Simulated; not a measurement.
# LDA, PBE, PBEsol and r²SCAN on CuPd

```xyz
2
Lattice="2.9880 0.0000 0.0000 0.0000 2.9880 0.0000 0.0000 0.0000 2.9880" Properties=species:S:1:pos:R:3 pbc="T T T"
Cu    0.0000    0.0000    0.0000
Pd    1.4940    1.4940    1.4940
```

Atoms are numbered in the order listed.

The conventional cell has a = 2.988 Å, b = 2.988 Å, c = 2.988 Å, α = 90.00°, β = 90.00°, γ = 90.00°. Cu (atom 1) is surrounded by 8 Pd at 2.59 Å. Around Pd (atom 2) lie 8 Cu at 2.59 Å.

The cell is COD entry 9008813, as deposited and not checked against the literature; nothing was relaxed.

Spin polarisation is left out, and whether a magnetic state lies lower isn't shown here.

One fixed cell is solved with several functionals by full-potential LAPW, scalar-relativistically. A positive pressure means that the functional wants a larger cell.

The runs use a Γ-centred 14×14×14 k mesh, Fermi–Dirac smearing of 0.03 eV, basis error target 1 meV/atom, no spin polarisation.

```csv
setting,P (GPa),"lowest level at Γ above −25 eV, from the valence-band top or, without a gap, the Fermi level (eV)"
PBE,?,-7.76
LDA,-10.47,-7.81
PBEsol,?,-7.82
r²SCAN,-1.39,-7.85
```

**Question.** Fill in "P (GPa)" for the row "PBE".

**Answer.** 4.35.

**Question.** Give the missing entry: row "PBEsol", column "P (GPa)".

**Answer.** -4.59.

Timing: 4 timed runs behind this (inputs of 2 atoms) needed 21 to 25 s of wall time each, on one thread (processor not recorded). The program was a development build.
